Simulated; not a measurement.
## NbAgO3: zone-centre modes

All numbers below come from DFT PBEsol, scalar-relativistic, plane waves, PAW. Cutoff 420 eV, Γ-centred 8×6×6 k-points, Gaussian smearing of 0.05 eV. No spin polarisation.

The starting cell (relaxed at this level; it needn't be the usual structure):

```xyz
10
Lattice="-3.9500 0.0000 0.0000 0.0000 3.9500 3.9500 0.0000 3.9500 -3.9500" Properties=species:S:1:pos:R:3 pbc="T T T"
Nb    0.0000    0.0000    0.0000
Nb    0.0000    3.9500    0.0000
Ag   -1.9750    1.9750    1.9750
Ag   -1.9750    1.9750   -1.9750
O    -1.9750    0.0000    0.0000
O    -1.9750    3.9500    0.0000
O     0.0000    1.9750    0.0000
O     0.0000    5.9250    0.0000
O     0.0000    3.9500   -1.9750
O     0.0000    3.9500    1.9750
```

Harmonic modes by finite displacements of 0.02 Å, without the LO–TO term. The cell doubles the primitive one, so its zone centre also holds the primitive cell's point q = (0, 1/2, 1/2).

(1) At this geometry, is the structure stable against these modes?

(2) List the wavenumbers in cm⁻¹.

Answers

(1) No: 5 modes are unstable, the strongest at 177i cm⁻¹.

(2) 177i, 177i, 176i, 162i, 84i, 0, 0, 0, 41, 41, 43, 56, 56, 56, 107, 107, 107, 202, 202, 255, 255, 358, 358, 384, 461, 500, 500, 500, 540, 885.

Cost: 1 run of about 9.5 core-minutes, on Arm Neoverse N1 (shared hosts).